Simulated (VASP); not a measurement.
# Mg₂Ge: relaxed cell and band gap, by functional

Mg₂Ge, Fm-3m (no. 225), 3 atoms in the cell.

| Functional | Volume (Å³/atom) | Change from the starting volume (fraction) | Gap, path and mesh (eV) |
|---|---|---|---|
| TM (libxc) | 21.07 | -0.025 | 0.08 |
| MVS (libxc) | 20.95 | -0.031 | 0.75 |
| MN15-L (libxc) | 20.65 | -0.045 | 0.24 |
| PKZB (libxc) | 22.08 | 0.021 | 0.11 |
| HLE17 (libxc) | 18.61 | -0.139 | 0.59 |

## Input of the first row

INCAR.step1:
```
SYSTEM = Mg2Ge
PREC = Accurate ; ENCUT = 600
EDIFF = 1E-5 ; ISMEAR = 1
SIGMA = 0.1 ; LREAL = .FALSE.
LASPH = .TRUE. ; GGA_COMPAT = .FALSE.
ALGO = Normal ; NELM = 150
ISIF = 2 ; LWAVE = .TRUE.
LCHARG = .FALSE. ; GGA = PE
KPAR = 4
```

INCAR.step2:
```
SYSTEM = Mg2Ge
PREC = Accurate ; ENCUT = 600
EDIFF = 1E-7 ; ISMEAR = 1
SIGMA = 0.1 ; LREAL = .FALSE.
LASPH = .TRUE. ; GGA_COMPAT = .FALSE.
ALGO = Normal ; NELM = 150
ISIF = 3 ; LWAVE = .FALSE.
LCHARG = .FALSE. ; METAGGA = LIBXC
LIBXC1 = MGGA_X_TM ; LIBXC2 = MGGA_C_TM
LMIXTAU = .TRUE. ; IBRION = 2
EDIFFG = -0.005 ; NSW = 60
ISTART = 1 ; KPAR = 4
```

INCAR.step3, as INCAR.step2 but for:
```
- NSW = 60
- ISTART = 1
+ NSW = 40
```

INCAR.step4, as INCAR.step3 but for:
```
- ISIF = 3
- IBRION = 2
- EDIFFG = -0.005
- NSW = 40
+ ISIF = 2
+ NBANDS = 16
```

KPOINTS:
```
k-points
0
Gamma
  7 7 7
```

KPOINTS_OPT:
```
path GXWKGLUWLK,UX
8
line-mode
reciprocal
 0.0000000000  0.0000000000  0.0000000000  G
 0.5000000000  0.0000000000  0.5000000000  X

 0.5000000000  0.0000000000  0.5000000000  X
 0.5000000000  0.2500000000  0.7500000000  W

 0.5000000000  0.2500000000  0.7500000000  W
 0.3750000000  0.3750000000  0.7500000000  K

 0.3750000000  0.3750000000  0.7500000000  K
 0.0000000000  0.0000000000  0.0000000000  G

 0.0000000000  0.0000000000  0.0000000000  G
 0.5000000000  0.5000000000  0.5000000000  L

 0.5000000000  0.5000000000  0.5000000000  L
 0.6250000000  0.2500000000  0.6250000000  U

 0.6250000000  0.2500000000  0.6250000000  U
 0.5000000000  0.2500000000  0.7500000000  W

 0.5000000000  0.2500000000  0.7500000000  W
 0.5000000000  0.5000000000  0.5000000000  L

 0.5000000000  0.5000000000  0.5000000000  L
 0.3750000000  0.3750000000  0.7500000000  K

 0.6250000000  0.2500000000  0.6250000000  U
 0.5000000000  0.0000000000  0.5000000000  X
```

POSCAR.step1:
```
Mg2Ge
1.0
    0.0000000000      3.1890000000      3.1890000000
    3.1890000000      0.0000000000      3.1890000000
    3.1890000000      3.1890000000      0.0000000000
Ge Mg
1 2
Direct
    0.0000000000      0.0000000000      0.0000000000
    0.7500000000      0.7500000000      0.7500000000
    0.2500000000      0.2500000000      0.2500000000
```

Commands (each step's output is kept before the next begins):
```
cat potpaw_PBE.64/Ge_d/POTCAR potpaw_PBE.64/Mg/POTCAR > POTCAR
cp INCAR.step1 INCAR
cp POSCAR.step1 POSCAR
mpirun -np 4 vasp_std > vasp.out
cp INCAR.step2 INCAR
mpirun -np 4 vasp_std > vasp.out
cp CONTCAR POSCAR
rm WAVECAR CHG
cp INCAR.step3 INCAR
mpirun -np 4 vasp_std > vasp.out
cp CONTCAR POSCAR
rm WAVECAR CHG
cp INCAR.step4 INCAR
mpirun -np 4 vasp_std > vasp.out
```

Changes of the last row against the first:
```
(steps 2 and 3 and 4)
- LIBXC1 = MGGA_X_TM
- LIBXC2 = MGGA_C_TM
+ LIBXC1 = MGGA_XC_HLE17
```

VASP 6.6.1 took 1096 s on 4 cores (Intel Xeon Platinum 8488C (Sapphire Rapids)), a shared host.
